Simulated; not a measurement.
Notes on CaTiO3

```
Ca Ti O
1.0
     2.65429    2.68633    0.00000
     2.65429   -2.68633    0.00000
     0.00000    0.00000   -3.78168
Ca Ti O
1 1 3
Direct
  0.50000 0.50000 0.00000
  0.00000 0.00000 0.50000
  0.00000 0.00000 0.00000
  0.50000 0.00000 0.50000
  0.00000 0.50000 0.50000
```

Single point with r2SCAN, no spin polarisation. Cutoff 500 eV, PAW datasets, 7×7×7 Γ-centred k mesh, cold filling (width 0.0427 eV).

Describe some of the short contacts.

Ti–O at 1.89 Å: least valence density 0.83 e/Å³ and ELF 0.21 there. Ca–O at 2.65 Å: least valence density 0.14 e/Å³ and ELF 0.05 there, a closed-shell (ionic or weak) contact. These are pseudo-fields; inside the PAW spheres they differ from the all-electron ones.

What does the stress say?

The pressure is 12.8 GPa (compression positive), so with the atoms held at these fractions the cell would first expand. The principal stresses 11.6, 12.5, 14.4 GPa differ, so its shape would change too.

Give the Bader charges.

Bader charges in e: Ca +1.63, Ti +2.35, O -1.33. In the mean Ti gives up most and O takes most.

What is the character of the valence top and the conduction bottom?

Within 0.7 eV of the edges, the states project mainly on O p (97 %) below the gap and on Ti d (91 %) above it.

What is the band gap?

The gap is 2.41 eV, indirect (the least direct gap found is 2.82 eV). A semilocal functional usually gives too small a gap.

Origin: a database entry at a rescaled volume. Caveats: atoms or cell far from equilibrium.

Run time: the run behind this (5 atoms in its input) took 33 s on one thread (processor not recorded). The program was a development build.
